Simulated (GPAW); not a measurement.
Crystal: MnN.

```
Mn N
1.0
     0.00000    2.11547    2.11547
     2.11547    0.00000    2.11547
     2.11547    2.11547    0.00000
Mn N
1 1
Direct
  0.00000 0.00000 0.00000
  0.75000 0.75000 0.75000
```

Measurements of this composition are mostly on another form, of space group No. 139.

Program: GPAW 26.7.0. Alike in all runs: task single point; level PBE+U; potentials or basis GPAW PAW data sets (gpaw-data 1.2.1), pw; spin collinear, ferromagnetic start; cell as given; k mesh 8 × 8 × 8; cutoff (eV) 800; smearing fermi-dirac 0.05 eV.

**Question.** Order these runs on this cell by their pressure, lowest first.
A. U Mn d U = 2 eV
B. U Mn d U = 4 eV
C. U Mn d U = 3 eV
D. U Mn d U = 6 eV
E. U Mn d U = 8 eV

**Answer.** A (40.3 GPa), C (51.3 GPa), B (63.7 GPa), D (90.0 GPa), E (98.1 GPa).

Caveats: the pressure on the cell as given is tens of GPa; a cell with one magnetic atom can't hold antiferromagnetic order, which such compounds often take.

Run times: 5 timed runs behind this (PBE+U single point; inputs of 2 atoms) took 18 to 22 s of wall time each (median 20 s), on one thread of Arm Neoverse V2. The hosts were shared with other jobs.
